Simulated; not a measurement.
**SrTaNO2: 14N nuclear quadrupole resonance**

Cell: a Materials Project structure (computed, not necessarily an observed phase), taken as it stands.

```cif
data_SrTaNO2
_symmetry_space_group_name_H-M 'C2/m'
_symmetry_Int_Tables_number 12
_cell_length_a 11.5490
_cell_length_b 8.0962
_cell_length_c 5.8072
_cell_angle_alpha 90.000
_cell_angle_beta 90.046
_cell_angle_gamma 90.000
loop_
_atom_site_label
_atom_site_type_symbol
_atom_site_symmetry_multiplicity
_atom_site_Wyckoff_symbol
_atom_site_fract_x
_atom_site_fract_y
_atom_site_fract_z
Sr1 Sr 4 g 0.5000 0.2474 0.0000
Sr3 Sr 4 f 0.2500 0.7500 0.5000
Ta5 Ta 4 i 0.7516 0.0000 0.9732
Ta7 Ta 2 c 0.0000 0.0000 0.5000
Ta8 Ta 2 d 0.5000 0.0000 0.5000
N9 N 4 i 0.6327 0.0000 0.7345
N10 N 4 i 0.8871 0.0000 0.7732
O13 O 4 i 0.1368 0.0000 0.7191
O14 O 4 i 0.3843 0.0000 0.7618
O15 O 4 e 0.2500 0.2500 0.0000
O19 O 4 h 0.5000 0.7498 0.5000
```

One atom of each set is listed; the run and its k-mesh use a cell of 20 atoms with edges of 7.05, 7.05, 5.81 Å.

Computed with an electronic-structure code: DFT, PBE, plane waves and PAW, scalar-relativistic, 420 eV cutoff, Γ-centred 4×4×4 k-points, Fermi–Dirac smearing 0.02 eV.

14N: I = 1, Q = 20.44 mb (year-2017 value). Static lattice, zero field.

Task: At which frequencies do the 14N NQR lines lie?

Result: For I = 1 the lines are ν± = (3/4)|C_Q|(1 ± η/3) and ν₀ = |C_Q|η/2.

| site | atoms | V_zz (10²¹ V/m²) | C_Q (MHz) | η | line frequencies (MHz) |
| --- | --- | --- | --- | --- | --- |
| N9 | 2 | -3.00 | -1.48 | 0.34 | 0.251, 0.987, 1.24 |
| N10 | 2 | -2.97 | -1.47 | 0.33 | 0.245, 0.980, 1.23 |

At N9 and N10 V_zz points along the line of its two bonds (within 5°) in each case.

Without spin–orbit coupling the gradients at and beside Ta can be off by some per cent, at some sites by more.

Run time: a run of the calculation behind this (20 atoms in its input) took 54 s (wall time) on one thread of Arm Neoverse V2. Launch command: `dft run input.yaml --threads 1 --pin off --max-ram 2560MiB --backend cpu --events-out ev --progress --plain --runs-dir out`. The host was shared, and the program was a development build.
